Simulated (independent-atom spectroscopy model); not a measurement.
Simulated ion backscattering from a thin film (Rutherford cross sections with L'Ecuyer screening, mean atomic weights, no energy loss or resonances); ideal resolution, and atoms about as light as the ion give no peak. Conditions: 2 MeV ⁴He ions, scattering angle 170°.

Question: Which composition gives this spectrum?

```tsv
energy (keV)	relative intensity
623	4.3
1105	17.0
1434	100.0
```

In this model the signal per atom, relative to the largest, is 0.0870 for the peak at 623, 0.339 for the peak at 1105, 1.00 for the peak at 1434.

A. Ti₄AlN₃
B. Ti₂Al₃N₂
C. Ti₂AlN
D. Ti₂Al₂N

Answer: C. Assignments: 623 N, 1105 Al, 1434 Ti. Intensity over signal per atom gives N 4.3/0.0870 ≈ 50, Al 17.0/0.339 ≈ 50, Ti 100.0/1.00 ≈ 100, in the ratio 1 : 1 : 2.
